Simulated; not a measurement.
SnO2: Cu interstitial

Method: DFT PBE, scalar-relativistic, plane waves, PAW. (420 eV cutoff, 3×3×3 k-mesh, Gaussian smearing of 0.01 eV, collinear spin)

Host crystal, relaxed:

```cif
data_structure
_symmetry_space_group_name_H-M 'P 1'
_symmetry_Int_Tables_number 1
_cell_length_a 4.8272
_cell_length_b 4.8272
_cell_length_c 3.2382
_cell_angle_alpha 90.000
_cell_angle_beta 90.000
_cell_angle_gamma 90.000
_cell_volume 75.45
loop_
_atom_site_label
_atom_site_type_symbol
_atom_site_fract_x
_atom_site_fract_y
_atom_site_fract_z
_atom_site_occupancy
Sn1 Sn 0.50000 0.50000 0.50000 1
Sn2 Sn 0.00000 0.00000 0.00000 1
O1 O 0.19342 0.80658 0.50000 1
O2 O 0.80658 0.19342 0.50000 1
O3 O 0.30658 0.30658 0.00000 1
O4 O 0.69342 0.69342 0.00000 1
```

Supercell of 24 atoms, rows in host cell vectors: 1 -1 0; -1 -1 0; 0 1 -2. Atoms relax at the host's cell from a start displaced at random by 0.06 Å near the defect, so other minima may exist. The cell is small, so energies carry finite-size errors of tenths of an eV. The host's Kohn–Sham gap is 0.68 eV.

Starting moments were lost in some runs.

Defect: Cu interstitial at (0.150, 0.350, 0.500) of the host cell, charge +1.

Give the relaxed supercell.

```xyz
25
Lattice="4.8272 -4.8272 0.0000 -4.8272 -4.8272 0.0000 0.0000 4.8272 -6.4763" Properties=species:S:1:pos:R:3 pbc="T T T"
Sn    2.4178   -2.4346   -1.6356
Sn   -2.5152   -2.4541   -4.9291
Sn   -2.3625   -2.4594   -1.6356
Sn    2.5702   -2.4398   -4.9290
Sn    0.0200    0.0956   -3.2214
Sn   -4.7875   -4.8371   -0.0385
Sn    0.0349   -4.9896   -3.2213
Sn    0.0156   -4.8842   -0.0384
O     0.9639   -0.9345   -1.6689
O    -3.9199   -0.9726   -4.8938
O     0.9606   -5.8451   -1.6102
O     1.0500   -0.8977   -4.8818
O     3.9215   -3.8761   -1.6101
O    -0.9958   -3.9973   -4.8821
O    -0.9088   -3.9595   -1.6686
O    -0.8521    0.9061   -4.8939
O     1.5761   -3.4685   -3.2683
O     1.4549   -3.3784   -0.0638
O    -3.3273   -3.3249   -3.2567
O    -3.2888   -3.3817   -0.0055
O     3.3827   -1.5694   -3.2565
O    -1.4834   -6.3392   -0.0054
O    -1.5211   -1.4252   -3.2682
O    -1.3999   -1.5154   -0.0639
Cu    0.0272   -2.4478   -4.0764
```
Around the defect: 4 O at 2.02 Å, 4 Sn at 2.68 Å. The run ended with a moment of 0.07 μB, which may not be the ground spin state.

Wall time of the runs, where recorded: PBE single point (24 atoms), 4.1 s; PBE relaxation (2 runs, 25 atoms), 2.9 to 9.8 min each. They ran on 4 threads of Intel Xeon Platinum 8488C (Sapphire Rapids). Launch command: `dft run input.yaml --threads 4 --pin off --max-ram 10240MiB --backend cpu --events-out ev --progress --plain --runs-dir out`. Each time covers all that its run computed. The machines were shared, and the program was a development build.
